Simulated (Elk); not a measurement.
# GdSe: computed DOS

```
CELL_PARAMETERS angstrom
0.00000 2.91156 2.91156
2.91156 0.00000 2.91156
2.91156 2.91156 0.00000
ATOMIC_POSITIONS crystal
Gd 0.00000 0.00000 0.00000
Se 0.50000 0.50000 0.50000
```

Structure from Materials Project entry mp-510404 (possibly hypothetical), not relaxed further.

Where the f shell is localised, expect the real compound to differ from this run without U.

Runs of this kind can end on a higher state of the open shell or of the magnetic order, so this needn't be the ground state of the method.

No spin–orbit coupling, which matters for the heavy atoms here.

All numbers below come from DFT, PBE, all-electron APW+lo, Dirac cores, scalar-relativistic bands (Elk 11.2.3 with local patches).

Numerical set-up: a Γ-centred 10×10×10 k mesh, Fermi–Dirac smearing of 0.0544 eV, R·Kmax = 8 on the mean sphere radius, lmax = 10, spin-polarised from start moments Gd1 up, ending with a cell moment of 6.73 μB; no run of a second program bears this one out, and levels, gaps and moments can depend on Elk's basis and start.

States per eV and cell, averaged over 0.6 eV, from -5.5 to 3.5 eV, with energies (bin centres) from the Fermi level; empty bins are left out. The partial columns, the largest 5 alone, are parts inside the muffin-tin spheres by angular momentum, or the part between the spheres (interstitial), summed over atoms of an element and both spins.

```
E (eV)  spin-up  spin-down  Gd f  interstitial  Gd d  Se p  Se d
  -5.3     0.88       0.84  0.14          0.73  0.07  0.65  0.00
  -4.8     8.96       0.78  7.38          1.00  0.17  1.08  0.00
  -4.2     5.17       2.15  4.05          1.27  0.31  1.57  0.01
  -3.6     1.20       0.95  0.36          0.66  0.14  0.92  0.01
  -3.0     0.36       0.10  0.08          0.13  0.03  0.21  0.00
  -2.4     0.04       0.00  0.01          0.01  0.00  0.02  0.00
  -1.9     0.01       0.00  0.00          0.01  0.00  0.00  0.00
  -1.3     0.10       0.05  0.01          0.08  0.05  0.01  0.01
  -0.7     0.22       0.29  0.07          0.24  0.14  0.02  0.02
  -0.1     0.37       2.66  2.16          0.51  0.27  0.04  0.05
   0.5     0.56       9.22  8.78          0.54  0.32  0.06  0.05
   1.0     0.68       0.80  0.48          0.46  0.41  0.07  0.04
   1.6     0.83       0.81  0.21          0.61  0.61  0.08  0.06
   2.2     1.38       0.74  0.09          0.77  0.97  0.10  0.08
   2.8     1.68       1.14  0.07          0.97  1.38  0.14  0.10
   3.3     1.57       1.57  0.05          1.05  1.55  0.18  0.10
```

Task: Which of the resolved shells contributes most within 0.3 eV of the Fermi level?

Result: Gd f, with 85 % of all states there; Gd d follows with 5 %.

Task: Where is the centre of the filled Gd f states between -15 eV and the top of the filled states?

Result: -4.35 eV from the Fermi level.

Timing: the Elk run behind this (2 atoms in its input) took 4.4 min of wall time on one thread (processor not recorded).
